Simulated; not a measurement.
Energy ranking of YSi structures

Computed with DFT PBE, scalar-relativistic, plane waves, PAW. Settings: cutoff 420 eV, Γ-centred meshes spaced at most about 0.3 Å⁻¹, and about 0.25 Å⁻¹ or finer for metals (2π included), Gaussian smearing. No spin polarisation.

Energies over the elements count from the elements' standard structures at the same level, with no fitted energy shifts.

These are static total energies at zero pressure. Larger cells and other orderings weren't all tried, so the list isn't exhaustive.

Invented guesses and database cells were relaxed alike, and ends that match in structure were merged. ΔE counts from the first row. Coordination counts Si atoms around Y (those within 1.25 times the shortest such distance or 1.15 times the sum of covalent radii; a plus sign parts nearer from farther groups). The ends were matched against large subsets of the Crystallography Open Database and the Materials Project, so a missing match doesn't prove that a structure is unreported.

```
#                   reached from         type and space group  atoms  Å³/atom  coordination  ΔE (meV/atom)  gap on mesh (eV)       in databases
1       a Materials Project cell           CrB, Cmcm (No. 63)      4     21.7           Y 7              0              0.00  Materials Project
2           MnSe type (P6_3/mmc)           P6_3/mmc (No. 194)      4     25.1           Y 6            493              0.00           no match
3  ordered superstructure of bcc  NaTl (B32), Fd-3m (No. 227)      4     21.4         Y 4+6            990              0.00           no match
```

The lowest: Space group Cmcm (No. 63), orthorhombic, a = 4.279 Å, b = 10.556 Å, c = 3.843 Å. Y has 7 Si at 2.95–3.13 Å; around Si lie 2 Si at 2.51 Å and 7 Y at 2.95–3.13 Å. Its energy over the elements is −0.86 eV/atom. It lies below the elements, which doesn't yet make it stable against other compounds or structures. Materials Project cells can be hypothetical, and an observed structure of this formula, if there is one, may be missing.

```xyz
4
Lattice="2.1394 -5.2779 0.0000 2.1394 5.2779 0.0000 0.0000 0.0000 3.8430" Properties=species:S:1:pos:R:3 pbc="T T T"
Y     2.1394    3.7966    2.8822
Y     2.1394   -3.7966    0.9607
Si    2.1394    0.8043    2.8822
Si    2.1394   -0.8043    0.9607
```

The second: Space group P6_3/mmc (No. 194), hexagonal, a = 3.843 Å, c = 7.852 Å. Y is surrounded by 6 Si at 2.96 Å; Si is surrounded by 6 Y at 2.96 Å. Counting Si atoms around Y, the first has Y 7 and the second has Y 6. The first holds Si–Si chains (shortest 2.51 Å); in the second the shortest Si–Si distance is 3.84 Å. Cells relaxed within their symmetry can be saddle points. Some structure types and database cells were kept out of the candidates from the start, so a known form may be missing.
